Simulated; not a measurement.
# Relaxing Cr₂B

**What was measured.** A cell as deposited of tetragonal Cr2B (space group I4/mcm), temperature not stated, from the Crystallography Open Database (1953), has a, c = 5.185, 4.316 Å and 9.67 Å³/atom.

The computed numbers are results of r²SCAN, scalar-relativistic (collinear spin) in a plane-wave PAW code at 500 eV, 8×8×8 k-mesh, Gaussian smearing of 0.05 eV; PAW files: the program's generated set soft_2.

The chain of runs began from a cell as deposited in COD, expanded in volume.

Starting cell, 1 % over the database's volume:

```
CELL_PARAMETERS angstrom
-2.60111 2.60111 2.16517
2.60111 -2.60111 2.16517
2.60111 2.60111 -2.16517
ATOMIC_POSITIONS crystal
Cr 0.66700 0.16700 0.83400
Cr 0.16700 0.33300 0.50000
Cr 0.33300 0.83300 0.16600
Cr 0.83300 0.66700 0.50000
B 0.25000 0.25000 0.00000
B 0.75000 0.75000 0.00000
```

Starting moments (μB, in the order of the atoms): 2.0, 2.0, 2.0, 2.0, 0.0, 0.0.

The first steps of the search for zero pressure:

| run | level | k-mesh | kind | V (Å³/atom) | P (GPa) | gap on the mesh (eV) |
| --- | --- | --- | --- | --- | --- | --- |
| 1 | PBE, 420 eV | 6×6×6 | cell and atoms relaxed | 9.38 | 0.1 | metal |

(1) At which volume does r²SCAN reach zero pressure?

Answer:

(1) 9.23 Å³/atom, about 5.5 % under the start.

The steps that followed:

| run | level | k-mesh | kind | V (Å³/atom) | P (GPa) | E − E(final) (meV/atom) | gap on the mesh (eV) |
| --- | --- | --- | --- | --- | --- | --- | --- |
| 2 | r²SCAN | 8×8×8 | shape and atoms relaxed, volume fixed | 9.38 | -5.0 | 2.4 | metal |
| 3 | r²SCAN | 8×8×8 | shape and atoms relaxed, volume fixed | 9.07 | 5.7 | 2.8 | metal |
| 4 | r²SCAN | 8×8×8 | shape and atoms relaxed, volume fixed | 9.23 | 0.0 | 0.0 | metal |

Cell and atoms are those of this level's equilibrium.

The final structure (symmetry read at 0.01 Å). Symmetry: I4/mcm, No. 140, tetragonal system. The conventional cell has a = 5.106 Å, b = 5.106 Å, c = 4.248 Å, α = 90.00°, β = 90.00°, γ = 90.00°. Around Cr (site symmetry m2m) lie 4 B at 2.18 Å and 3 Cr at 2.40 to 2.45 Å. B (site symmetry 422) is surrounded by 2 B at 2.12 Å and 8 Cr at 2.18 Å. (Neighbours are counted to 15 % beyond the shortest distance.)

None of 3 magnetic starts ended more than 0.5 meV/atom under the solution without spin polarisation. At the final geometry the gap, band path included, is zero (metallic) and no site carries a moment. The equation of state gives B0 = 315 GPa and B0′ = 4.2. Against the elements' standard states, run alike and uncorrected, the formation energy is -0.22 eV/atom. The runs in the table took roughly 14 core-minutes.

**Against experiment.** r²SCAN gives 5.106, 4.248 Å and 9.23 Å³/atom, −4.5 % in volume (−1.5 % in length) from the database's cell. The static lattice lacks zero-point motion and thermal expansion, roughly 0.4 to 1.1 % in volume at 300 K (room temperature assumed) by Grüneisen's rule, γ·3k_BT/(B0·V0) with γ of 1 to 2.5; that is too little for this miss. The database's entry may also be off.

Hardware for the timed run behind this: 4 threads of Arm Neoverse N1. The host was shared, and the program was a development build.
